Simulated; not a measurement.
## Relaxation of NbRu3

Level of theory: DFT PBEsol, scalar-relativistic, plane waves, PAW. (420 eV cutoff, 12×12×12 k-mesh, Gaussian smearing of 0.10 eV, no spin polarisation)

What was changed: relaxed at 30 GPa.

Other phases may be more stable at this pressure.

Command:

```bash
dft run input.yaml --threads 1 --pin off --max-ram 2560MiB --backend cpu --events-out ev --progress --plain --runs-dir out
```

Input:

```yaml
crystal:
  lattice:
    - [3.7425113936, 0.0, 0.0]
    - [0.0, 3.7425113936, 0.0]
    - [0.0, 0.0, 3.7425113936]
  atoms:
    - { symbol: Nb, position: [0.0, 0.0, 0.0] }
    - { symbol: Ru, position: [0.0, 0.5, 0.5] }
    - { symbol: Ru, position: [0.5, 0.0, 0.5] }
    - { symbol: Ru, position: [0.5, 0.5, 0.0] }
basis:
  ecutwfc: 420
kpoints:
  mp_grid: { grid: [12, 12, 12] }
hamiltonian:
  xc: pbesol
scf:
  occupations: { method: gaussian, width: 0.1 }
output:
  forces: true
  stress: true
  eigenvalues: true
relax:
  adjacent_minimum: "off"
  f_tol: 0.008
  max_steps: 50
  cell: { stress_tol: 0.08, p_target: 30.0 }
```

F is the free energy. Steps run on the plane waves of an earlier cell, but the last one, and at times one on the way, on a freshly chosen basis, so a repeated geometry can differ a little in energy. The relaxation lowers the enthalpy F + PV at the target pressure, so F itself can rise.

Steps:

```json
{"step": "1", "F − F(1) (eV)": "0.0000", "largest force component (eV/Å)": "0.000", "V (Å³/atom)": "13.105", "P (GPa)": "30.68"}
{"step": "2", "F − F(1) (eV)": "-0.0372", "largest force component (eV/Å)": "0.000", "V (Å³/atom)": "13.155", "P (GPa)": "29.08"}
{"step": "3", "F − F(1) (eV)": "-0.0160", "largest force component (eV/Å)": "0.000", "V (Å³/atom)": "13.126", "P (GPa)": "30.00"}
{"step": "4", "F − F(1) (eV)": "-0.0161", "largest force component (eV/Å)": "0.000", "V (Å³/atom)": "13.126", "P (GPa)": "30.00"}
```

Relaxed structure:

```yaml
crystal:
  lattice:
    - [3.74453, 0.00000, 0.00000]
    - [0.00000, 3.74453, 0.00000]
    - [0.00000, 0.00000, 3.74453]
  atoms:
    - { symbol: Nb, position: [0.00000, 0.00000, 0.00000] }
    - { symbol: Ru, position: [0.00000, 0.50000, 0.50000] }
    - { symbol: Ru, position: [0.50000, 0.00000, 0.50000] }
    - { symbol: Ru, position: [0.50000, 0.50000, 0.00000] }
```

It takes space group Pm-3m (No. 221, cubic). Conventional cell: a = 3.745 Å, b = 3.745 Å, c = 3.745 Å, α = 90.00°, β = 90.00°, γ = 90.00°. Nb (site symmetry m-3m) has 12 Ru at 2.65 Å as nearest neighbours. Ru (site symmetry 4/mmm) has 8 Ru at 2.65 Å and 4 Nb at 2.65 Å as nearest neighbours.

The run converged. Time: 36 s on 1 thread of Arm Neoverse V1, with other jobs on the host, peak memory 0.41 GiB.